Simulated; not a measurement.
A 6-atom cell of SiO2 started from a crystallographic database at its r2SCAN geometry, run in a plane-wave code at 4 levels of theory. No spin polarisation and no zero-point or thermal motion.

The LDA input:
```yaml
crystal:
  lattice:
    - [-2.471963157, 2.471963157, 3.6578428214]
    - [2.471963157, -2.471963157, 3.6578428214]
    - [2.471963157, 2.471963157, -3.6578428214]
  atoms:
    - { symbol: Si, position: [0.0, 0.0, 0.0] }
    - { symbol: Si, position: [0.75, 0.25, 0.5] }
    - { symbol: O, position: [0.9733623208, 0.625, 0.8483623208] }
    - { symbol: O, position: [0.375, 0.2233623208, 0.3483623208] }
    - { symbol: O, position: [0.7766376792, 0.125, 0.1516376792] }
    - { symbol: O, position: [0.875, 0.0266376792, 0.6516376792] }
kpoints:
  mp_grid: { grid: [8, 8, 8] }
  band_path:
    path:
      - [0.0, 0.0, 0.0]
      - [0.0, 0.0, 0.5]
      - [0.25, 0.25, 0.25]
      - [0.0, 0.5, 0.0]
      - [0.5, 0.5, -0.5]
      - [0.3641757614, 0.6358242386, -0.3641757614]
      - [-0.3641757614, 0.3641757614, 0.3641757614]
      - [-0.2283515227, 0.2283515227, 0.5]
      - [0.5, 0.5, -0.2283515227]
    npoints: 1
hamiltonian:
  xc: lda
scf:
  occupations: { method: fixed }
  n_extra_bands: 5
output:
  forces: true
  stress: true
  eigenvalues: true
  write_density: true
  write_potential: true
  elf: true
  volumetric_format: npy
```

Main results, then, where recorded, the levels near the gap in eV from the Fermi energy (columns number the bands from 0), one row a point of the path (Γ, X, P, N, M, S, S₀, R, G):
```
Crystal: 6 atoms, lattice volume = 89.406 Å³
Symmetry: 8 space group operations
Space group: I-42d (ITA 122)
```
```
Basis set: ecut = 420 eV, 1753 PW (Γ)
k-points: 59 of 512 (time reversal used)
SCF converged after 6 iterations
Free energy (F): -3445.369642 eV
Fermi energy:    0.474958 eV
--- Forces (eV/Å), atoms counted from 1 ---
  atom   1  Si      0.00000      0.00000      0.00000
  atom   2  Si      0.00000      0.00000      0.00000
  atom   3  O       0.00000    -0.09994      0.00000
  atom   4  O     -0.09994      0.00000      0.00000
  atom   5  O       0.00000      0.09994      0.00000
  atom   6  O       0.09994      0.00000      0.00000
--- Stress (GPa, compression-positive) ---
       -1.509988       0.000000       0.000000
        0.000000      -1.509988       0.000000
        0.000000       0.000000      -1.583657
  P = ⅓ Tr σ = -1.5345 GPa (-15.345 kbar)
```
```tsv
band_13	band_14	band_15	band_16	band_17	band_18
-0.706	0.000	0.000	5.710	8.595	10.484
-0.976	-0.332	-0.332	8.914	8.914	10.023
-1.010	-0.437	-0.437	9.299	9.299	9.309
-0.784	-0.481	-0.147	8.066	8.704	9.480
-1.486	-0.310	-0.310	8.683	8.683	10.008
-1.130	-0.634	-0.259	8.941	9.118	9.152
-1.130	-0.634	-0.259	8.941	9.118	9.152
-1.077	-0.457	-0.457	9.280	9.280	9.436
-1.077	-0.457	-0.457	9.280	9.280	9.436
```

The LDA gap is direct at Γ: 5.71 eV.

r2SCAN. Against the first input these blocks differ (the band path and keys that only write files left aside):
```yaml
hamiltonian:
  xc: r2scan
```

```
Basis set: ecut = 500 eV, 2245 PW (Γ)
k-points: 59 of 512 (time reversal used)
SCF converged after 7 iterations
Free energy (F): -3560.158577 eV
Fermi energy:    0.353743 eV
--- Forces (eV/Å), atoms counted from 1 ---
  atom   1  Si      0.00000      0.00000      0.00000
  atom   2  Si      0.00000      0.00000      0.00000
  atom   3  O       0.00000      0.00127      0.00000
  atom   4  O       0.00127      0.00000      0.00000
  atom   5  O       0.00000    -0.00127      0.00000
  atom   6  O     -0.00127      0.00000      0.00000
--- Stress (GPa, compression-positive) ---
        0.036077       0.000000       0.000000
        0.000000       0.036077       0.000000
        0.000000       0.000000       0.003902
  P = ⅓ Tr σ = 0.0254 GPa (0.254 kbar)
```
```tsv
band_13	band_14	band_15	band_16	band_17	band_18
-0.719	0.000	0.000	6.559	9.723	11.736
-0.982	-0.339	-0.339	9.881	9.881	11.237
-1.008	-0.444	-0.444	10.250	10.250	10.430
-0.793	-0.486	-0.146	9.073	9.604	10.532
-1.503	-0.312	-0.312	9.638	9.638	11.124
-1.140	-0.634	-0.260	9.971	10.100	10.111
-1.140	-0.634	-0.260	9.971	10.100	10.111
-1.082	-0.461	-0.461	10.242	10.242	10.527
-1.082	-0.461	-0.461	10.242	10.242	10.527
```

With r2SCAN the gap is 6.56 eV and direct, at Γ. The mean stress is close to zero (0.03 GPa).

**Question.** In the first input these blocks are replaced (the band path and keys that only write files left aside):
```yaml
kpoints:
  mp_grid: { grid: [4, 4, 4] }
hamiltonian:
  xc: hse06
```
What comes out?

**Answer.**
```
Basis set: ecut = 420 eV, 1753 PW (Γ)
k-points: 13 of 64 (time reversal used)
Exchange kernel: α = 0.2500, screened, ω = 0.2079 Å⁻¹, Wigner–Seitz truncation, v(0) = 1044.1439 eV·Å³, q-mesh 4×4×4
hybrid outer 1: dexx = +1.120e-2 eV, tail = 1.66e-5 eV
hybrid outer 2: dexx = +2.068e-7 eV, tail = 1.78e-8 eV, Δε = 7.72e-4 eV, ΔF = 3.99e-3 eV/Å
hybrid SCF converged: 2 outer / 10 inner (+2 warm-up)
Free energy (F): -3548.892311 eV
Fermi energy:    -0.527887 eV
--- Forces (eV/Å), atoms counted from 1 ---
  atom   1  Si      0.00000      0.00000      0.00000
  atom   2  Si      0.00000      0.00000      0.00000
  atom   3  O       0.00000    -0.06146      0.00000
  atom   4  O     -0.06146      0.00000      0.00000
  atom   5  O       0.00000      0.06146      0.00000
  atom   6  O       0.06146      0.00000      0.00000
--- Stress (GPa, compression-positive) ---
       -0.008615       0.000000       0.000000
        0.000000      -0.008615       0.000000
        0.000000       0.000000      -0.019579
  P = ⅓ Tr σ = -0.0123 GPa (-0.123 kbar)
```
```tsv
band_13	band_14	band_15	band_16	band_17	band_18
-0.761	0.000	0.000	7.720	10.812	12.849
-1.027	-0.344	-0.344	11.052	11.052	12.344
-1.046	-0.461	-0.461	11.415	11.415	11.575
-0.815	-0.499	-0.152	10.242	10.784	11.656
-1.575	-0.318	-0.318	10.815	10.815	12.264
-1.193	-0.657	-0.266	11.143	11.261	11.290
-1.193	-0.657	-0.266	11.143	11.261	11.290
-1.120	-0.479	-0.479	11.415	11.415	11.684
-1.120	-0.479	-0.479	11.415	11.415	11.684
```
With HSE06 the gap is 7.72 eV and direct, at Γ. The mean stress, 0.0 GPa, is small, and the program warns that its thresholds are loose for a hybrid's stress.

DDH-PBE0. Against the first input these blocks differ (the band path and keys that only write files left aside):
```yaml
crystal:
  host: atoms
kpoints:
  mp_grid: { grid: [4, 4, 4] }
hamiltonian:
  xc:
    exchange: pbe
    correlation: pbe
    exx: { coeff: inverse_dielectric }
```

```
ε∞ on k-mesh 4×4×4 of a primitive cell: xx 2.2224, yy 2.2224, zz 2.2352; 3/Tr ε∞, of that cell with its empty space = 0.4491043803525983; k-mesh period / interband length 20.58, judged at a direct gap of 5.936 eV
Basis set: ecut = 420 eV, 1753 PW (Γ)
k-points: 13 of 64 (time reversal used)
Exchange kernel: α = 0.4491, full range, Wigner–Seitz truncation, v(0) = 11090.1028 eV·Å³, q-mesh 4×4×4
hybrid outer 1: dexx = +7.612e-2 eV, tail = 2.37e-4 eV
hybrid outer 2: dexx = +9.815e-6 eV, tail = 1.90e-7 eV, Δε = 5.33e-3 eV, ΔF = 1.49e-2 eV/Å
hybrid outer 3: dexx = +5.868e-9 eV, tail = 5.77e-9 eV, Δε = 6.75e-5 eV, ΔF = 1.70e-4 eV/Å
hybrid SCF converged: 3 outer / 14 inner (+2 warm-up)
Free energy (F): -3550.879743 eV
Fermi energy:    -2.358299 eV
--- Forces (eV/Å), atoms counted from 1 ---
  atom   1  Si      0.00000      0.00000      0.00000
  atom   2  Si      0.00000      0.00000      0.00000
  atom   3  O       0.00000    -0.31625      0.00000
  atom   4  O     -0.31625      0.00000      0.00000
  atom   5  O       0.00000      0.31625      0.00000
  atom   6  O       0.31625      0.00000      0.00000
--- Stress (GPa, compression-positive) ---
       -3.518551       0.000000       0.000000
        0.000000      -3.518551       0.000000
        0.000000       0.000000      -3.394766
  P = ⅓ Tr σ = -3.4773 GPa (-34.773 kbar)
```
```tsv
band_13	band_14	band_15	band_16	band_17	band_18
-0.800	0.000	0.000	10.561	13.805	16.002
-1.083	-0.353	-0.353	13.950	13.950	15.461
-1.090	-0.483	-0.483	14.258	14.258	14.673
-0.841	-0.516	-0.158	13.240	13.616	14.587
-1.659	-0.327	-0.327	13.721	13.721	15.290
-1.250	-0.685	-0.276	14.053	14.179	14.254
-1.250	-0.685	-0.276	14.053	14.179	14.254
-1.166	-0.501	-0.501	14.278	14.278	14.751
-1.166	-0.501	-0.501	14.278	14.278	14.751
```

DDH-PBE0 gives a direct gap of 10.56 eV at Γ. The mean pressure at these positions is -3.5 GPa, compression counted positive. The stress of a hybrid is loosely converged here.

Small level splittings and stresses of the hybrids carry the error of their coarser meshes.

Totals of different functionals can't be compared.

The meshes of the hybrids are coarse, so their gaps aren't converged to the digits shown.

Run times: 8 timed runs behind this (inputs of 6 atoms) took 6.5 to 51 s of wall time each (median 29 s), on 2 threads of AMD EPYC 7R13 (Zen 3), plus one NVIDIA H100 GPU for 2 of the runs. Of these: LDA single point, 6.5 s on 2 threads; PBE band structure, 8.5 s on 2 threads; r2SCAN single point, 14 s on 2 threads; HSE06 single point, 24 s on one NVIDIA H100 GPU, with 2 threads; r2SCAN relaxation, 34 s on 2 threads; PBE relaxation, 51 s on 2 threads. Launch command of the longest: `dft run input.yaml --threads 2 --pin off --max-ram 29491MiB --backend cpu --events-out ev --progress --plain --runs-dir out`. Each time covers all that its run computed. The machines were shared, so the times are rough. The program was a development build.
